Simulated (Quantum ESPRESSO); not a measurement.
Set up this calculation in Quantum ESPRESSO 7.5, as the native input.

```yaml
Task: band structure
Functional: PBEsol
Potentials_or_basis: GBRV 1.5 PBEsol
Cutoff: 762 eV
Density_cutoff: 6095 eV
k_mesh: 10 × 10 × 6
Occupations: fermi-dirac, width 0.05 eV
Spin: no spin polarisation
Mixing_beta: 0.5
Most_SCF_iterations: 120
SCF_threshold: 4e-10 Ry
```

The system is TiW.

```
W Ti
1.0
     1.59373   -2.25463    0.00000
     1.59373    2.25463    0.00000
     0.00000    0.00000    4.46812
W Ti
1 1
Direct
  0.50000 0.50000 0.50000
  0.00000 0.00000 0.00000
```

The cell comes from a database or a generator and needn't be the stable form of this composition.

The input as run:

pw.in

```
&CONTROL
  calculation = 'scf'
  prefix = 'pwscf'
  outdir = './tmp'
  pseudo_dir = './pseudo'
  tprnfor = .true.
  tstress = .true.
  disk_io = 'low'
/
&SYSTEM
  ibrav = 0
  celldm(1) = 8
  nat = 2
  ntyp = 2
  ecutwfc = 56
  ecutrho = 448
  nbnd = 20
  occupations = 'smearing'
  smearing = 'fd'
  degauss = 0.00367493
/
&ELECTRONS
  conv_thr = 4d-10
  electron_maxstep = 120
  mixing_beta = 0.5
/
ATOMIC_SPECIES
W    183.8400 w_pbesol_v1.2.uspp.F.UPF
Ti    47.8670 ti_pbesol_v1.4.uspp.F.UPF
CELL_PARAMETERS alat
  0.3764630229636  -0.5325801764150   0.0000000000000
  0.3764630229636   0.5325801764150   0.0000000000000
  0.0000000000000   0.0000000000000   1.0554396311246
ATOMIC_POSITIONS crystal
W      0.5000000000    0.5000000000    0.5000000000
Ti     0.0000000000    0.0000000000    0.0000000000
K_POINTS automatic
10 10 6 0 0 0
```

bands.in

```
&CONTROL
  calculation = 'bands'
  prefix = 'pwscf'
  outdir = './tmp'
  pseudo_dir = './pseudo'
  disk_io = 'low'
  verbosity = 'high'
/
&SYSTEM
  ibrav = 0
  celldm(1) = 8
  nat = 2
  ntyp = 2
  ecutwfc = 56
  ecutrho = 448
  nbnd = 20
  occupations = 'smearing'
  smearing = 'fd'
  degauss = 0.00367493
/
&ELECTRONS
  conv_thr = 1d-08
  electron_maxstep = 120
  mixing_beta = 0.5
  diago_full_acc = .true.
  startingwfc = 'random'
/
ATOMIC_SPECIES
W    183.8400 w_pbesol_v1.2.uspp.F.UPF
Ti    47.8670 ti_pbesol_v1.4.uspp.F.UPF
CELL_PARAMETERS alat
  0.3764630229636  -0.5325801764150   0.0000000000000
  0.3764630229636   0.5325801764150   0.0000000000000
  0.0000000000000   0.0000000000000   1.0554396311246
ATOMIC_POSITIONS crystal
W      0.5000000000    0.5000000000    0.5000000000
Ti     0.0000000000    0.0000000000    0.0000000000
K_POINTS crystal
60
 0.0000000000  0.0000000000  0.0000000000 1
 0.0535592887  0.0535592887  0.0000000000 1
 0.1071185774  0.1071185774  0.0000000000 1
 0.1606778661  0.1606778661  0.0000000000 1
 0.2142371548  0.2142371548  0.0000000000 1
 0.2677964435  0.2677964435  0.0000000000 1
 0.3213557322  0.3213557322  0.0000000000 1
 0.3749150209  0.3749150209  0.0000000000 1
 0.2811862656  0.4061862656  0.0000000000 1
 0.1874575104  0.4374575104  0.0000000000 1
 0.0937287552  0.4687287552  0.0000000000 1
 0.0000000000  0.5000000000  0.0000000000 1
 0.0000000000  0.5000000000  0.1666666667 1
 0.0000000000  0.5000000000  0.3333333333 1
 0.0000000000  0.5000000000  0.5000000000 1
 0.0937287552  0.4687287552  0.5000000000 1
 0.1874575104  0.4374575104  0.5000000000 1
 0.2811862656  0.4061862656  0.5000000000 1
 0.3749150209  0.3749150209  0.5000000000 1
 0.3213557322  0.3213557322  0.5000000000 1
 0.2677964435  0.2677964435  0.5000000000 1
 0.2142371548  0.2142371548  0.5000000000 1
 0.1606778661  0.1606778661  0.5000000000 1
 0.1071185774  0.1071185774  0.5000000000 1
 0.0535592887  0.0535592887  0.5000000000 1
 0.0000000000  0.0000000000  0.5000000000 1
 0.0000000000  0.0000000000  0.3333333333 1
 0.0000000000  0.0000000000  0.1666666667 1
 0.0000000000  0.0000000000  0.0000000000 1
-0.0625000000  0.0625000000  0.0000000000 1
-0.1250000000  0.1250000000  0.0000000000 1
-0.1875000000  0.1875000000  0.0000000000 1
-0.2500000000  0.2500000000  0.0000000000 1
-0.3125000000  0.3125000000  0.0000000000 1
-0.3750000000  0.3750000000  0.0000000000 1
-0.4375000000  0.4375000000  0.0000000000 1
-0.5000000000  0.5000000000  0.0000000000 1
-0.4374575104  0.5625424896  0.0000000000 1
-0.3749150209  0.6250849791  0.0000000000 1
-0.3749150209  0.6250849791  0.1250000000 1
-0.3749150209  0.6250849791  0.2500000000 1
-0.3749150209  0.6250849791  0.3750000000 1
-0.3749150209  0.6250849791  0.5000000000 1
-0.4374575104  0.5625424896  0.5000000000 1
-0.5000000000  0.5000000000  0.5000000000 1
-0.5000000000  0.5000000000  0.3750000000 1
-0.5000000000  0.5000000000  0.2500000000 1
-0.5000000000  0.5000000000  0.1250000000 1
-0.5000000000  0.5000000000  0.0000000000 1
 0.0000000000  0.0000000000  0.5000000000 1
-0.0500000000  0.0500000000  0.5000000000 1
-0.1000000000  0.1000000000  0.5000000000 1
-0.1500000000  0.1500000000  0.5000000000 1
-0.2000000000  0.2000000000  0.5000000000 1
-0.2500000000  0.2500000000  0.5000000000 1
-0.3000000000  0.3000000000  0.5000000000 1
-0.3500000000  0.3500000000  0.5000000000 1
-0.4000000000  0.4000000000  0.5000000000 1
-0.4500000000  0.4500000000  0.5000000000 1
-0.5000000000  0.5000000000  0.5000000000 1
```

Potentials or basis: GBRV 1.5 PBEsol.

Run with:

```console
$ OMP_NUM_THREADS=1 mpirun -n 2 pw.x -nk 2 -in pw.in > pw.out
$ OMP_NUM_THREADS=1 mpirun -n 2 pw.x -nk 2 -in bands.in > bands.out
```

Results of the run:

The pressure is -5.2 GPa. The band gap on the k mesh is none (metal or under the smearing width).

Caveat: spin-orbit coupling is left out, which moves the levels of the heavy elements.

Wall time 32 s on 2 MPI ranks on Intel(R) Xeon(R) 6975P-C (Granite Rapids) (shared host), peak memory 0.42 GiB a rank.
